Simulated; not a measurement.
MnGaGe:

```xyz
6
Lattice="3.9460 0.0000 0.0000 0.0000 3.9460 0.0000 0.0000 0.0000 5.9109" Properties=species:S:1:pos:R:3 pbc="T T T"
Ge    1.9730    0.0000    4.2502
Ge    0.0000    1.9730    1.6606
Ga    1.9730    0.0000    1.7510
Ga    0.0000    1.9730    4.1599
Mn    1.9730    1.9730    0.0000
Mn    0.0000    0.0000    0.0000
```

The cell is a database's computed one.

Base run:

| Property | Result |
| --- | --- |
| Program | unnamed code |
| Functional | PBEsol |
| Potentials or basis | built-in PAW |
| Cutoff | 420 eV (not typed: the program's choice for these potentials) |
| k mesh | 6 × 6 × 4 |
| Occupations | fermi-dirac, width 0.05 eV |
| Spin | collinear spin, ferromagnetic start |
| Starting moments | [0.0, 0.0, 0.0, 0.0, 1.0, 1.0] μB |
| Fixed moment | 2 μB |

Its results: pressure -9.8 GPa; site moments Ge -0.06; Ga -0.04; Mn +1.16 μB; largest force 1.200 eV/Å.

Task: After a change of settings the same cell gave: pressure 16.8 GPa; site moments Ge +0.20; Ga +0.19; Mn +3.84 μB; largest force 0.904 eV/Å. Which change was it?
A. fixed moment from 2 μB to 10 μB; moments at the start from [0.0, 0.0, 0.0, 0.0, 1.0, 1.0] to [0.0, 0.0, 0.0, 0.0, 5.0, 5.0]
B. fixed moment from 2 μB to 4 μB; moments at the start from [0.0, 0.0, 0.0, 0.0, 1.0, 1.0] to [0.0, 0.0, 0.0, 0.0, 2.0, 2.0]
C. fixed moment from 2 μB to 12 μB; moments at the start from [0.0, 0.0, 0.0, 0.0, 1.0, 1.0] to [0.0, 0.0, 0.0, 0.0, 6.0, 6.0]
D. fixed moment from 2 μB to 16 μB; moments at the start from [0.0, 0.0, 0.0, 0.0, 1.0, 1.0] to [0.0, 0.0, 0.0, 0.0, 8.0, 8.0]

Result: A.

Caveats: the total moment is fixed, so each spin has its own Fermi level; the PAW data sets come from PBE, with cores solved anew for the run's functional, which leaves a small shift of forces and pressure; the thresholds are loose for stress; forces of over 1 eV/Å show positions far from the minimum, so gaps and moduli don't describe the material at rest (some runs).

Run times: 7 timed runs behind this (PBEsol single point; inputs of 6 atoms) needed 10 to 21 s of wall time each (median 15 s), on 2 threads of Arm Neoverse V2. Launch command: `dft run input.yaml --threads 2 --pin off --max-ram 5632MiB --backend cpu --events-out ev --progress --plain --runs-dir out`. The hosts were shared, and the program was a development build.
